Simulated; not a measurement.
## Li₃H₄Rh: field gradients at two levels of theory

Cell: a computed structure from the Materials Project (it need not be an observed phase), atoms as given.

```cif
data_Li3H4Rh
_symmetry_space_group_name_H-M 'Cmcm'
_symmetry_Int_Tables_number 63
_cell_length_a 3.7343
_cell_length_b 8.8718
_cell_length_c 8.7666
_cell_angle_alpha 90.000
_cell_angle_beta 90.000
_cell_angle_gamma 90.000
loop_
_atom_site_label
_atom_site_type_symbol
_atom_site_symmetry_multiplicity
_atom_site_Wyckoff_symbol
_atom_site_fract_x
_atom_site_fract_y
_atom_site_fract_z
Li1 Li 8 f 0.5000 0.3380 0.4296
Li5 Li 4 c 0.5000 0.0121 0.2500
H7 H 8 f 0.5000 0.5648 0.1228
H11 H 8 f 0.5000 0.8330 0.3870
Rh Rh 4 c 0.5000 0.7032 0.2500
```

One atom of each set is listed; the run and its k-mesh use a cell of 16 atoms with edges of 4.81, 4.81, 8.77 Å.

First run. Level of theory: DFT, PBE, plane waves and PAW, scalar-relativistic, 420 eV cutoff, Γ-centred 9×9×4 k-points, Fermi–Dirac smearing 0.05 eV.

```tsv
site	V_zz (10²¹ V/m²)	η
Li1	0.15	0.59
Li5	-0.17	1.00
H7	1.06	0.19
H11	0.84	0.28
Rh	15.05	0.06
```

Second run. The same atoms and settings, except that the functional is r2SCAN and the cutoff is 500 eV.

(1) Given the first result, estimate the second.

Answers

(1) 

| site | V_zz | η | change of V_zz |
| --- | --- | --- | --- |
| Li1 | 0.15 | 0.59 | 0.00 |
| Li5 | -0.16 | 0.98 | +0.01 |
| H7 | 1.07 | 0.18 | +0.01 |
| H11 | 0.85 | 0.28 | +0.01 |
| Rh | 16.96 | 0.06 | +1.91 |

The largest change of V_zz is on Rh, from 15.05 to 16.96. In per cent, |V_zz| changes by +1 on H, +13 on Rh (all sites that start above 0.5).

Without spin–orbit coupling (the program notes it for Rh) the gradients can shift by some per cent, and by up to a factor of two, as the program warns. With these PAW files V_zz is typically within 2 to 3 % of all-electron values, but misses above 10 % occur on Li, Rh.
For the first run: With a gap of 0.6 eV on this mesh, small gradients can still move by 0.1 × 10²¹ V/m² or more as the k-mesh gets denser.
For the second run: With a gap of 0.7 eV on this mesh, small gradients can still move by 0.1 × 10²¹ V/m² or more as the k-mesh gets denser.

Of two timed runs behind this (inputs of 16 atoms), the shorter needed 30 s of wall time and the longer 65 s, on one thread of Arm Neoverse V2. Launch command: `dft run input.yaml --threads 1 --pin off --max-ram 2560MiB --backend cpu --events-out ev --progress --plain --runs-dir out`. The hosts were shared, and the program was a development build.
